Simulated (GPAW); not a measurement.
Crystal: SiO2.

```
Si O
1.0
     3.97557    2.29530    2.61654
    -3.97557    2.29530    2.61654
     0.00000   -4.59060    2.61654
Si O
3 6
Direct
  0.28433 0.50000 0.71567
  0.50000 0.71567 0.28433
  0.71567 0.28433 0.50000
  0.33352 0.66648 0.00000
  0.66648 0.00000 0.33352
  0.00000 0.33352 0.66648
  0.69051 0.50000 0.30949
  0.50000 0.30949 0.69051
  0.30949 0.69051 0.50000
```

The cell comes from a database or a generator and needn't be the stable form of this composition.

Program: GPAW 26.7.0. Alike in all runs: task single point; no spin polarisation; cell as given; k mesh 4 × 4 × 4; cutoff (eV) 800; smearing fermi-dirac 0.05 eV.

Q: Order these runs on this cell by their band gap on the k mesh, lowest first.
A. level optB88-vdW; potentials or basis GPAW PAW data sets (gpaw-data 1.2.1), pw; older calculator (legacy_gpaw) yes
B. level TB-mBJ; potentials or basis GPAW PAW data sets for LDA (gpaw-data 1.2.1), pw
C. level BLYP; potentials or basis PAW data sets generated in the run's folder for this functional, pw; eigensolver davidson
D. level vdW-DF2; potentials or basis GPAW PAW data sets (gpaw-data 1.2.1), pw
E. level revPBE; potentials or basis the program's PAW data sets (release 1.2.1) made for this functional, pw

A: D (5.26 eV), A (5.59 eV), C (5.78 eV), E (5.95 eV), B (9.25 eV).

Caveats: a model potential gives levels but no total energy (some runs).

A k mesh can miss the band edges.

Wall-clock times with 9 atoms in the input: optB88-vdW single point, 63 s; BLYP single point, 66 s; revPBE single point, 73 s; vdW-DF2 single point, 76 s; TB-mBJ single point, 8.8 min. They ran on one thread of Arm Neoverse V2. Each time covers all that its run computed. The hosts were shared with other jobs, which can slow a run.
